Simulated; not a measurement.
## Compressing AlGaN₂

These are results of DFT PBE, scalar-relativistic, plane waves, PAW, not measurements. Settings: 420 eV cutoff, 12×12×6 k-mesh, Gaussian smearing of 0.02 eV, no spin polarisation.

The relaxed crystal:

```
CELL_PARAMETERS angstrom
3.17222 0.00000 0.00000
-1.58611 2.74722 0.00000
0.00000 0.00000 5.14278
ATOMIC_POSITIONS crystal
Al 0.00000 0.00000 0.99930
Ga 0.66667 0.33333 0.49727
N 0.66667 0.33333 0.11166
N 0.00000 0.00000 0.62817
```

Cell and atoms are relaxed at each pressure within the symmetry of the start, at zero temperature, so transitions that lower the symmetry aren't seen. The k-mesh given is that at zero pressure and may differ at others. a, b and c are the lengths of the cell vectors above. Gaps are Kohn–Sham gaps over the whole zone.

```tsv
P (GPa)	V (Å³/atom)	V/V0	a (Å)	b (Å)	c (Å)
-3	11.40	1.017	3.190	3.190	5.173
0	11.20	1.000	3.172	3.172	5.143
3	11.03	0.984	3.156	3.156	5.115
8	10.76	0.960	3.130	3.130	5.072
15	10.44	0.932	3.100	3.100	5.019
30	9.88	0.881	3.044	3.044	4.923
60	9.06	0.809	2.961	2.961	4.775
```

**Question.** What bulk modulus and pressure derivative fit these points?

**Answer.** A third-order Birch–Murnaghan fit gives B0 = 184 GPa and B0' = 4.1.

**Question.** Which cell vector or vectors give way most up to 60 GPa?

**Answer.** c: the changes are a -6.7 %, b -6.7 %, c -7.2 %.

**Question.** What does pressure do to the gap?

**Answer.** The gaps are 2.56 eV at -3 GPa, 2.69 eV at 0 GPa, 2.80 eV at 3 GPa, 2.98 eV at 8 GPa, 3.20 eV at 15 GPa, 3.61 eV at 30 GPa, 4.24 eV at 60 GPa.

Run times: 13 of the runs behind this (inputs of 4 atoms) took 9.6 to 45 s of wall time each (median 23 s), on one thread of Arm Neoverse V2 or Intel Xeon Platinum 8375C (Ice Lake). Among them: PBE cell relaxation, 36 s. Launch command: `dft run input.yaml --threads 1 --pin off --max-ram 2560MiB --backend cpu --events-out ev --progress --plain --runs-dir out`. The hosts were shared, so the times are rough. The program was a development build.
